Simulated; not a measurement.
The system is HfPbO3.

```
Pb Hf O
1.0
     4.15548    0.00000    0.00000
     0.00000    4.15548    0.00000
     0.00000    0.00000    4.15548
Pb Hf O
1 1 3
Direct
  0.00000 0.00000 0.00000
  0.50000 0.50000 0.50000
  0.50000 0.50000 0.00000
  0.50000 0.00000 0.50000
  0.00000 0.50000 0.50000
```

The cell comes from a database or a generator and needn't be the stable form of this composition.

- Program: an electronic-structure code
- Task: single point
- Functional: PBE
- Potentials or basis: all-electron LAPW, scalar-relativistic
- Cutoff: 429 eV (chosen from the basis error)
- Basis error allowed: 0.001 eV/atom
- k mesh: 7 × 7 × 7
- Occupations: fermi-dirac, width 0.05 eV
- Spin: no spin polarisation

On this cell: pressure 1.3 GPa; largest force zero by symmetry; band gap on the k mesh 2.70 eV, indirect (least direct gap 2.82 eV).

The same run follows on a disturbed copy (atoms moved at random, drawn with an rms of 0.05 Å):

```
CELL_PARAMETERS angstrom
4.15548 0.00000 0.00000
0.00000 4.15548 0.00000
0.00000 0.00000 4.15548
ATOMIC_POSITIONS crystal
Pb 0.98970 0.99872 0.99316
Hf 0.50978 0.50098 0.49812
O 0.50494 0.50292 0.99597
O 0.50696 0.99911 0.49394
O 0.99465 0.50871 0.50084
```

Problem. What changes?

Solution. The energy moves by +5.3 meV/atom; pressure 1.7 GPa; largest force 0.845 eV/Å; band gap on the k mesh 2.71 eV, indirect (least direct gap 2.82 eV).

Forces on the atoms (eV/Å):
```
Pb  -0.027 -0.080 -0.005
Hf  -0.723 -0.096 -0.122
O   -0.043 -0.030  0.106
O   -0.051  0.258  0.023
O    0.843 -0.052 -0.003
```

Stress tensor (GPa, compression positive):
```
 2.10 -0.02  0.01
-0.02  1.48 -0.01
 0.01 -0.01  1.46
```

Caveats: spin-orbit coupling is left out, which as a rule narrows the gap of such compounds by several tenths of an eV; an odd mesh through Γ misses points on the zone boundary, where band edges often lie.

The runs don't all hold the same shells in valence.

Time and hardware: of two timed runs behind this (PBE single point; inputs of 5 atoms), the shorter took 13 s of wall time and the longer 2.9 min, on 4 threads of Intel Xeon at 2.6 GHz (Ice Lake). Launch command: `dft run input.yaml --threads 4 --pin off --max-ram 12288MiB --backend cpu --events-out ev --progress --plain --runs-dir out`. The hosts were shared with other jobs. The program was a development build.
